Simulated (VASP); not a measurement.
# HgSe (P-1) in VASP: notebook

Aim: see how the results for HgSe move with the level of theory and the settings. Levels: PBEsol, LDA. Tasks: single point.

Program: VASP 6.6.1. These are calculated values, not measurements. Logs are shortened: lines on timing, memory, paths and dates and some standing lists are left out, and cuts for length are marked.

**1. The cell of the first run**

The typed cell holds 2 atoms: a = 3.965 Å, b = 3.998 Å, c = 3.966 Å, α = 59.69°, β = 60.37°, γ = 60.80°.

The cell comes from a database or a generator and needn't be the stable form of this composition.

**2. Single point, PBEsol (strained and moved within a subgroup)**

Input file INCAR:

```
SYSTEM = HgSe
PREC = Accurate
ENCUT = 520
EDIFF = 1E-6
ISMEAR = 0
SIGMA = 0.1
LREAL = .False.
LASPH = .True.
NELM = 60
ALGO = Normal
ISIF = 2
LWAVE = .False.
LCHARG = .True.
GGA = PS
LELF = .True.
LVHAR = .True.
NBANDS = 16
```

Input file KPOINTS:

```
Automatic mesh
0
Gamma
  12 12 12
  0 0 0
```

Input file POSCAR:

```
HgSe
1.0
   -0.0189671164      2.8075398670      2.8001331064
    2.8503248017     -0.0219007745      2.8030667645
    2.8242704321      2.7844191554      0.0041535952
Hg Se
1 1
Direct
    0.0000000000      0.0000000000      0.0000000000
    0.5000000000      0.5000000000      0.5000000000
```

Potentials or basis: VASP PAW PBE potentials, release 64 (Hg, Se).

Run with:

```
cat potpaw_PBE.64/Hg/POTCAR potpaw_PBE.64/Se/POTCAR > POTCAR
mpirun -np 1 vasp_std > vasp.out
```

OUTCAR:

```text
SYSTEM = HgSe
   PREC = Accurate
   ENCUT = 520
   EDIFF = 1E-6
   ISMEAR = 0
   LREAL = .False.
   LASPH = .True.
   NELM = 60
   ISIF = 2
   GGA = PS

 ion  position               nearest neighbor table
   1  0.000  0.000  0.000-   2 2.80   2 2.80   2 2.81   2 2.81   2 2.85   2 2.85
   2  0.500  0.500  0.500-   1 2.80   1 2.80   1 2.81   1 2.81   1 2.85   1 2.85

  LATTYP: Found a triclinic cell.
 ALAT       =     3.9635874291
 B/A-ratio  =     1.4126220234
 C/A-ratio  =     1.0166830186
 COS(alpha) =     0.0014763104
 COS(beta)  =     0.5023307076
 COS(gamma) =     0.7060100076

  Lattice vectors:

 A1 = (  -0.0260543696,   2.8063199299,  -2.7989131693)
 A2 = (  -0.0070872532,  -0.0012199371,  -5.5990462757)
 A3 = (  -2.8692919181,   2.8294406415,  -0.0029336581)

Analysis of symmetry for initial positions (statically):
=====================================================================
 Subroutine PRICEL returns:
 Original cell was already a primitive cell.

 Routine SETGRP: Setting up the symmetry group for a
 triclinic supercell.

 Subroutine GETGRP returns: Found  2 space group operations
 (whereof  2 operations were pure point group operations)
 out of a pool of  2 trial point group operations.

The static configuration has the point symmetry S_2 .

Analysis of symmetry for dynamics (positions and initial velocities):
=====================================================================
 Subroutine PRICEL returns:
 Original cell was already a primitive cell.

 Routine SETGRP: Setting up the symmetry group for a
 triclinic supercell.

 Subroutine GETGRP returns: Found  2 space group operations
 (whereof  2 operations were pure point group operations)
 out of a pool of  2 trial point group operations.

The dynamic configuration has the point symmetry S_2 .

 Subroutine INISYM returns: Found  2 space group operations
 (whereof  2 operations are pure point group operations),
 and found     1 'primitive' translations

----------------------------------------------------------------------------------------

                                     Primitive cell

  volume of cell :      44.7375

  direct lattice vectors                    reciprocal lattice vectors
    -0.018967116  2.807539867  2.800133106    -0.174462325  0.176692575  0.178784181
     2.850324802 -0.021900775  2.803066765     0.174017041 -0.176773769  0.178420092
     2.824270432  2.784419155  0.004153595     0.177279718  0.179591161 -0.178865376

  length of vectors
     3.965272408  3.997751169  3.966044725     0.305975738  0.305556255  0.309311988

  position of ions in fractional coordinates (direct lattice)
     0.000000000  0.000000000  0.000000000
     0.500000000  0.500000000  0.500000000

  ion indices of the primitive-cell ions
   primitive index   ion index
                 1           1
                 2           2

----------------------------------------------------------------------------------------

 KPOINTS: Automatic mesh

Automatic generation of k-mesh.
 Grid dimensions read from file:
 generate k-points for:   12   12   12

 Generating k-lattice:

  Cartesian coordinates                     Fractional coordinates (reciprocal lattice)
    -0.014538527  0.014724381  0.014898682     0.083333333  0.000000000 -0.000000000
     0.014501420 -0.014731147  0.014868341     0.000000000  0.083333333  0.000000000
     0.014773310  0.014965930 -0.014905448    -0.000000000 -0.000000000  0.083333333

  Length of vectors
     0.025497978  0.025463021  0.025775999

  Shift w.r.t. Gamma in fractional coordinates (k-lattice)
     0.000000000  0.000000000  0.000000000

 Subroutine IBZKPT returns following result:
 ===========================================

 Found    868 irreducible k-points:

 Following reciprocal coordinates:
            Coordinates               Weight
  0.000000  0.000000  0.000000      1.000000
  0.083333  0.000000  0.000000      2.000000
  0.166667  0.000000  0.000000      2.000000
  0.250000  0.000000  0.000000      2.000000
  0.333333  0.000000  0.000000      2.000000
  0.416667  0.000000  0.000000      2.000000
[... 16 lines left out ...]
  0.250000  0.166667  0.000000      2.000000
  0.333333  0.166667  0.000000      2.000000
 [... further k-points ...]
   k-points           NKPTS =    868   k-points in BZ     NKDIM =    868   number of bands    NBANDS=     16
   number of dos      NEDOS =    301   number of ions     NIONS =      2
   total plane-waves  NPLWV =  27000
   dimension x,y,z NGX =    30 NGY =   30 NGZ =   30
   dimension x,y,z NGXF=    60 NGYF=   60 NGZF=   60
   ions per type =               1   1
   NGX,Y,Z   is equivalent  to a cutoff of  12.58, 12.48, 12.58 a.u.
   NGXF,Y,Z  is equivalent  to a cutoff of  25.16, 24.95, 25.15 a.u.
 SYSTEM =  HgSe
   PREC   = accura    normal or accurate (medium, high low for compatibility)
   ISTART =      0    job   : 0-new  1-cont  2-samecut
   ICHARG =      2    charge: 1-file 2-atom 10-const
   ISPIN  =      1    spin polarized calculation?
   LNONCOLLINEAR =      F non collinear calculations
   LSORBIT =      F    spin-orbit coupling
   LASPH  =      T    aspherical Exc in radial PAW
   ENCUT  =  520.0 eV  38.22 Ry    6.18 a.u.   7.37  7.43  7.37*2*pi/ulx,y,z
   NELM   =     60;   NELMIN=  2; NELMDL= -5     # of ELM steps
   EDIFF  = 0.1E-05   stopping-criterion for ELM
   LREAL  =      F    real-space projection
   EDIFFG = 0.1E-04   stopping-criterion for IOM
   NSW    =      0    number of steps for IOM
   IBRION =     -1    ionic relax: 0-MD 1-quasi-New 2-CG
   NFREE  =      0    steps in history (QN), initial steepest desc. (CG)
   ISIF   =      2    stress and relaxation
   ISYM   =      2    0-nonsym 1-usesym 2-fastsym
   POTIM  = 0.5000    time-step for ionic-motion
   TEBEG  =    0.0;   TEEND  =   0.0 temperature during run
   PSTRESS=    0.0 pullay stress
   NELECT =      18.0000    total number of electrons
   NUPDOWN=      -1.0000    fix difference up-down
   EMIN   =  10.00;   EMAX   =-10.00  energy-range for DOS
   EFERMI =   0.00;   METHOD = LEGACY
   ISMEAR =     0;   SIGMA  =   0.10  broadening in eV -4-tet -1-fermi 0-gaus
   EFERMI_NEDOS =   21; number of points for ismear=-14 and -15
   IALGO  =     38    algorithm
   IMIX   =      4    mixing-type and parameters
     AMIX     =   0.40;   BMIX     =  1.00
     AMIX_MAG =   1.60;   BMIX_MAG =  1.00
  volume/ion in A,a.u.               =      22.37       150.95
  Fermi-wavevector in a.u.,A,eV,Ry     =   1.208579  2.283884 19.873542  1.460664
  Thomas-Fermi vector in A             =   2.344183
   LORBIT       =      0    0 simple, 1 ext, 2 COOP (PROOUT), +10 PAW based schemes
   GGA     = PS    functional components
   LHFCALC =     F    Hartree Fock is set to
   AEXX    =    0.0000 exact exchange contribution
   IVDW    =     0    specifies the selected vdW correction
   LEPSILON=     F    determine dielectric tensor
   LRPA    =     F    only Hartree local field effects (RPA)
 non-spin polarized calculation
 Gauss-broadening in eV      SIGMA  =   0.10
  energy-cutoff  :      520.00
  volume of cell :       44.74
 maximum number of plane-waves:      1243
 NGX is ok and might be reduce to    30
   NGX = 15   NGY = 15   NGZ = 15

 number of electron      18.0000001 magnetization

 Free energy of the ion-electron system (eV)
  ---------------------------------------------------
  ext. energy  EPLUGINS =         0.00000000
  ---------------------------------------------------
  free energy    TOTEN  =        -4.61420400 eV

  energy without entropy =       -4.61040753  energy(sigma->0) =       -4.61230577

 E-fermi :   3.3417     XC(G=0): -10.6654

 val. band max:        3.3409494999   @ k =   0.0000  -0.2500   0.0833
 cond. band min:       3.3430585708   @ k =  -0.2500   0.2500  -0.0000
 fundamental gap:      0.0021090709
 Fermi energy:         3.3416651097

 k-point     1 :       0.0000    0.0000    0.0000
  band No.  band energies     occupation
      1     -10.5932      2.00000
      2      -3.3179      2.00000
      3      -3.3151      2.00000
      4      -3.2925      2.00000
      5      -3.2675      2.00000
      6      -3.2612      2.00000
[... 8 lines left out ...]
     15      13.0209      0.00000
     16      13.4121      0.00000

 k-point     2 :       0.0833    0.0000    0.0000
  band No.  band energies     occupation
      1     -10.5313      2.00000
      2      -3.3622      2.00000
      3      -3.3370      2.00000
      4      -3.3141      2.00000
      5      -3.2589      2.00000
      6      -3.2477      2.00000
[... 8 lines left out ...]
     15      13.2332      0.00000
     16      13.2599      0.00000

 k-point     3 :       0.1667    0.0000    0.0000
  band No.  band energies     occupation
      1     -10.3531      2.00000
      2      -3.4820      2.00000
      3      -3.4451      2.00000
      4      -3.3712      2.00000
      5      -3.2109      2.00000
      6      -3.1971      2.00000
[... 8 lines left out ...]
     15      13.3839      0.00000
     16      13.5129      0.00000

 k-point     4 :       0.2500    0.0000    0.0000
  band No.  band energies     occupation
      1     -10.0843      2.00000
      2      -3.6348      2.00000
      3      -3.5877      2.00000
      4      -3.5244      2.00000
      5      -3.1352      2.00000
      6      -3.1235      2.00000
[... 8 lines left out ...]
     15      13.8820      0.00000
     16      14.0587      0.00000

 k-point     5 :       0.3333    0.0000    0.0000
  band No.  band energies     occupation
      1      -9.7760      2.00000
      2      -3.8252      2.00000
      3      -3.7746      2.00000
      4      -3.7120      2.00000
      5      -3.0580      2.00000
      6      -3.0460      2.00000
[... 8 lines left out ...]
     15      14.5787      0.00000
     16      14.8047      0.00000

 k-point     6 :       0.4167    0.0000    0.0000
  band No.  band energies     occupation
      1      -9.5146      2.00000
      2      -4.1527      2.00000
      3      -3.8731      2.00000
      4      -3.8050      2.00000
      5      -3.0016      2.00000
      6      -2.9865      2.00000
[... 8 lines left out ...]
     15      15.3314      0.00000
     16      15.6218      0.00000

 k-point     7 :       0.5000    0.0000    0.0000
  band No.  band energies     occupation
      1      -9.4087      2.00000
      2      -4.2994      2.00000
      3      -3.9078      2.00000
      4      -3.8376      2.00000
      5      -2.9808      2.00000
      6      -2.9641      2.00000
[... 8 lines left out ...]
     15      15.7035      0.00000
     16      16.0642      0.00000

 k-point     8 :       0.0000    0.0833   -0.0000
  band No.  band energies     occupation
      1     -10.5314      2.00000
      2      -3.3625      2.00000
      3      -3.3363      2.00000
      4      -3.3162      2.00000
      5      -3.2567      2.00000
      6      -3.2482      2.00000
[... 8 lines left out ...]
     15      13.2539      0.00000
     16      13.2555      0.00000

 k-point     9 :       0.0833    0.0833    0.0000
  band No.  band energies     occupation
      1     -10.5084      2.00000
      2      -3.4261      2.00000
      3      -3.3002      2.00000
      4      -3.2845      2.00000
      5      -3.2799      2.00000
      6      -3.2545      2.00000
[... 8 lines left out ...]
     15      14.0620      0.00000
     16      14.2204      0.00000
[... 172 lines left out ...]
 k-point    19 :      -0.0833    0.0833   -0.0000
  band No.  band energies     occupation
      1     -10.4356      2.00000
      2      -3.4322      2.00000
      3      -3.3938      2.00000
      4      -3.3395      2.00000
      5      -3.2445      2.00000
      6      -3.2032      2.00000
[... 8 lines left out ...]
     15      13.7430      0.00000
     16      13.7945      0.00000

 k-point    20 :      -0.0000    0.1667   -0.0000
  band No.  band energies     occupation
      1     -10.3538      2.00000
      2      -3.4820      2.00000
      3      -3.4440      2.00000
      4      -3.3733      2.00000
      5      -3.2086      2.00000
      6      -3.1979      2.00000
[... 8 lines left out ...]
     15      13.4017      0.00000
     16      13.5131      0.00000

 k-point    21 :       0.0833    0.1667   -0.0000
  band No.  band energies     occupation
      1     -10.3699      2.00000
      2      -3.5596      2.00000
      3      -3.3476      2.00000
      4      -3.3278      2.00000
      5      -3.2458      2.00000
      6      -3.2011      2.00000
[... 8 lines left out ...]
     15      13.9607      0.00000
     16      14.5189      0.00000

 k-point    22 :       0.1667    0.1667   -0.0000
  band No.  band energies     occupation
      1     -10.2802      2.00000
      2      -3.6878      2.00000
      3      -3.3285      2.00000
      4      -3.2532      2.00000
      5      -3.2507      2.00000
      6      -3.2111      2.00000
[... 8 lines left out ...]
     15      15.5431      0.00000
     16      15.7637      0.00000

 k-point    23 :       0.2500    0.1667    0.0000
  band No.  band energies     occupation
      1     -10.0993      2.00000
      2      -3.8164      2.00000
      3      -3.3736      2.00000
      4      -3.3240      2.00000
      5      -3.1958      2.00000
      6      -3.1247      2.00000
[... 8 lines left out ...]
     15      15.4194      0.00000
     16      15.7930      0.00000

 k-point    24 :       0.3333    0.1667    0.0000
  band No.  band energies     occupation
      1      -9.8606      2.00000
      2      -3.9108      2.00000
      3      -3.4573      2.00000
      4      -3.4455      2.00000
      5      -3.1348      2.00000
      6      -3.0307      2.00000
[... 8 lines left out ...]
     15      15.4066      0.00000
     16      16.0983      0.00000

 [... further k-points ...]

------------------------ aborting loop because EDIFF is reached ----------------------------------------

  FORCE on cell =-STRESS in cart. coord.  units (eV):
  Direction    XX          YY          ZZ          XY          YZ          ZX
  --------------------------------------------------------------------------------------
  -------------------------------------------------------------------------------------
  Total        0.3118107      0.6050026      0.6575715      0.0873927     -0.0022052     -0.0138114
  in kB       11.1668373     21.6668809     23.5495214      3.1297840     -0.0789752     -0.4946262
  external PRESSURE =      18.7944132 kB  Pullay stress =       0.0000000 kB

 VOLUME and BASIS-vectors are now :
 -----------------------------------------------------------------------------
  energy-cutoff  :      520.00
  volume of cell :       44.74
      direct lattice vectors                 reciprocal lattice vectors
    -0.018967116  2.807539867  2.800133106    -0.174462325  0.176692575  0.178784181
     2.850324802 -0.021900775  2.803066765     0.174017041 -0.176773769  0.178420092
     2.824270432  2.784419155  0.004153595     0.177279718  0.179591161 -0.178865376

 POSITION                                       TOTAL-FORCE (eV/Angst)
 -----------------------------------------------------------------------------------
      0.00000      0.00000      0.00000         0.000000     -0.000000     -0.000000
      2.82781      2.78503      2.80368         0.000000      0.000000      0.000000
 -----------------------------------------------------------------------------------
    total drift:                               -0.000000      0.000000      0.000000

  FREE ENERGIE OF THE ION-ELECTRON SYSTEM (eV)
  ---------------------------------------------------
  free  energy   TOTEN  =        -4.6142040026 eV

  energy  without entropy=       -4.6104075345  energy(sigma->0) =       -4.61230577
```

Wall time 3.7 min (1 thread of Intel Xeon 6975P-C (Granite Rapids), shared host); peak memory 0.72 GiB.

Results:

```yaml
Free_energy: -4.6142 eV
Pressure: 1.9 GPa
Band_gap_on_the_k_mesh: none (metal or under the smearing width)
```

Levels at points of the mesh, in eV from the Fermi level:
```
           k point  band 5  band 6  band 7  band 8  band 9  band 10  band 11  band 12  band 13  band 14
(0.00, 0.00, 0.00)   -6.61   -6.60   -1.23   -1.22   -1.22    -1.07     9.07     9.21     9.29     9.64
(0.50, 0.00, 0.00)   -6.32   -6.31   -5.41    0.21    0.32     2.63     4.92     4.96     5.09    11.52
(0.00, 0.50, 0.00)   -6.32   -6.31   -5.41    0.22    0.32     2.64     4.93     4.99     5.09    11.52
(0.50, 0.50, 0.00)   -6.20   -5.60   -4.88   -2.84   -2.61    -2.35     5.93     9.71    10.25    10.62
(0.00, 0.00, 0.50)   -6.31   -6.30   -5.35    0.18    0.29     2.53     4.80     4.85     5.02    11.55
(0.50, 0.00, 0.50)   -6.20   -5.61   -4.87   -2.80   -2.63    -2.33     5.94     9.64    10.27    10.66
(0.00, 0.50, 0.50)   -6.19   -5.63   -4.86   -2.69   -2.66    -2.25     6.03     9.55    10.51    10.55
(0.50, 0.50, 0.50)   -6.31   -6.30   -5.36    0.19    0.30     2.55     4.82     4.87     5.04    11.55
```

Caveat: the PAW data sets were made with another functional, which shifts forces and pressure a little. Spin-orbit coupling is left out, which matters for the levels of Hg.

**3. Single point, LDA (functional LDA, strained and moved within the space group)**

Input file INCAR:

```
ALGO = Normal
EDIFF = 1E-6
ENCUT = 520
ISIF = 2
ISMEAR = 0
LASPH = True
LCHARG = False
LREAL = False
LWAVE = False
NBANDS = 16
NELM = 100
PREC = Accurate
SIGMA = 0.1
```

Input file KPOINTS:

```
k-points
0
Gamma
  12 12 12
```

Input file POSCAR:

```
HgSe
1.0
    0.0000000000      2.8495986487      2.8495986487
    2.8495986487      0.0000000000      2.8495986487
    2.8495986487      2.8495986487      0.0000000000
Hg Se
1 1
Direct
    0.0000000000      0.0000000000      0.0000000000
    0.5000000000      0.5000000000      0.5000000000
```

Potentials or basis: VASP PAW LDA potentials, release 64 (Hg, Se).

Run with:

```
cat potpaw_LDA.64/Hg/POTCAR potpaw_LDA.64/Se/POTCAR > POTCAR
mpirun -np 1 vasp_std > vasp.out
```

Wall time 19 s (1 thread of Intel Xeon 6975P-C (Granite Rapids), shared host); peak memory 0.18 GiB.

It converged, with:

```
Free energy            : -5.3462 eV
Pressure               : -2.7 GPa
Band gap on the k mesh : none (metal or under the smearing width)
```

Levels at points of the mesh, in eV from the Fermi level:
| k point | band 5 | band 6 | band 7 | band 8 | band 9 | band 10 | band 11 | band 12 | band 13 | band 14 |
| --- | --- | --- | --- | --- | --- | --- | --- | --- | --- | --- |
| (0.00, 0.00, 0.00) | -6.51 | -6.51 | -1.38 | -1.08 | -1.08 | -1.08 | 9.20 | 9.20 | 9.20 | 9.74 |
| (0.50, 0.00, 0.00) | -6.22 | -6.22 | -5.27 | 0.23 | 0.23 | 2.64 | 4.63 | 5.01 | 5.01 | 11.43 |
| (0.50, 0.50, 0.00) | -6.12 | -5.61 | -4.60 | -2.53 | -2.53 | -2.29 | 6.04 | 9.40 | 10.18 | 10.18 |
